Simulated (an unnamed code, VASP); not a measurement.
**Two plane-wave programs on MgTe2**

```
Mg Te
1.0
     7.08745    0.00000    0.00000
     0.00000    7.08745    0.00000
     0.00000    0.00000    7.08745
Mg Te
4 8
Cartesian
  0.0000 0.0000 0.0000
  3.5437 0.0000 3.5437
  3.5437 3.5437 0.0000
  0.0000 3.5437 3.5437
  2.7444 2.7444 2.7444
  0.7993 4.3430 6.2882
  6.2882 0.7993 4.3430
  4.3430 6.2882 0.7993
  4.3430 4.3430 4.3430
  6.2882 2.7444 0.7993
  0.7993 6.2882 2.7444
  2.7444 0.7993 6.2882
```

The cell comes from a database or a generator and needn't be the stable form of this composition.

Alike in both runs: task single point; functional PBE; k mesh 4 × 4 × 4; occupations gaussian, width 0.1 eV; no spin polarisation.

```csv
,VASP,unnamed code
version,VASP 6.6.1,unnamed code
potentials or method,"VASP PAW PBE potentials, release 64 (Mg, Te)","scalar-relativistic, plane waves, PAW"
plane-wave cutoff (eV),520,420
valence electrons in the cell,56,168
```

|  | VASP | unnamed code | unnamed code less VASP |
| --- | --- | --- | --- |
| gap on the k mesh at the Fermi level (eV) | 1.16 | 1.16 | 0.000 |
| least direct gap on the mesh (eV) | 1.17 | 1.17 | 0.000 |
| pressure (GPa) | 0.5 | 0.5 | +0.02 |
| rms of the force components (eV/Å) | 0.071 | 0.063 | -0.0086 |

Atom by atom the forces differ by 0.009 eV/Å (rms over components). With one functional, cell and mesh, what is left measures potentials, basis and numerics. The two sets of potentials don't hold the same shells in valence.

Caveats: spin-orbit coupling is left out, which moves the levels of the heavy elements. A hybrid or GW would open this gap; PBE tends to underestimate it. A k mesh can miss the band edges.
